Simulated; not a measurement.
Crystals of one type (Fm-3m): Bulk modulus and equilibrium volume per atom

Results calculated with an electronic-structure code, not measured. Energy against volume at fixed shape and fractional coordinates by the named method, from the given cell, third-order Birch-Murnaghan fit where the minimum lies in the range, no spin or spin-orbit, a sheet repeats along a, b.

Settings of every row: method PBE; periodic directions 3; potentials PAW; wave cutoff 420 eV.

Limits: cells from prototypes or lists of computed structures, which needn't be the stable phases (all rows); cells and atoms come from relaxations with PBE.

Each row is one crystal in space group Fm-3m (No. 225) with 2 atoms in the cell and the same ratio of atoms; x is the equilibrium volume per atom, y the bulk modulus.

```csv
row,formula,k mesh,smearing width (eV),equilibrium volume per atom (Å³),bulk modulus (GPa)
1,ZnS,8x8x8,0.02,16.620,86.1
2,CdS,6x6x6,0,20.747,72.1
3,GeSe,6x6x6,0.02,22.632,55.5
4,CdSe,6x6x6,0.02,23.616,59.3
5,SnS,6x6x6,0,24.800,?
6,MgTe,6x6x6,0,26.691,46.2
7,SnSe,6x6x6,0.02,27.599,49.2
```

Question: what bulk modulus should SnS (row 5) have?

Worked estimate. Within a structure type the bulk modulus often falls roughly as a power of the volume, so take logarithms of both. The shown rows have ln x = 2.811, 3.032, 3.119, 3.162, 3.284, 3.318 and ln y = 4.456, 4.278, 4.016, 4.083, 3.833, 3.896. The means are 3.121 and 4.094; the sums about them are S_xx = 0.1711 and S_xy = -0.2104, so the exponent is -1.23, and the standard deviation about the line is 7.2 %. Row 5 has ln x = 3.211, so ln y = 4.094 − 1.23 × (3.211 − 3.121) = 3.983 and y = 53.7 GPa.

The calculation gave 54.3 GPa. The line lies 0.6 GPa too low, within two standard deviations. The line sums up these rows, a set chosen because a line describes it; it is no law, within this structure type or beyond it.

Timing: 35 timed runs behind this (PBE single point; inputs of 2 atoms) took 0.43 to 1.1 s of wall time each (median 0.58 s), on 2 threads of various AMD EPYC and Arm Neoverse processors. Launch command of the longest: `dft run input.yaml --threads 2 --pin off --max-ram 2764MiB --backend cpu --events-out ev --progress --plain --runs-dir out`. The hosts were shared with other jobs. The program was a development build.
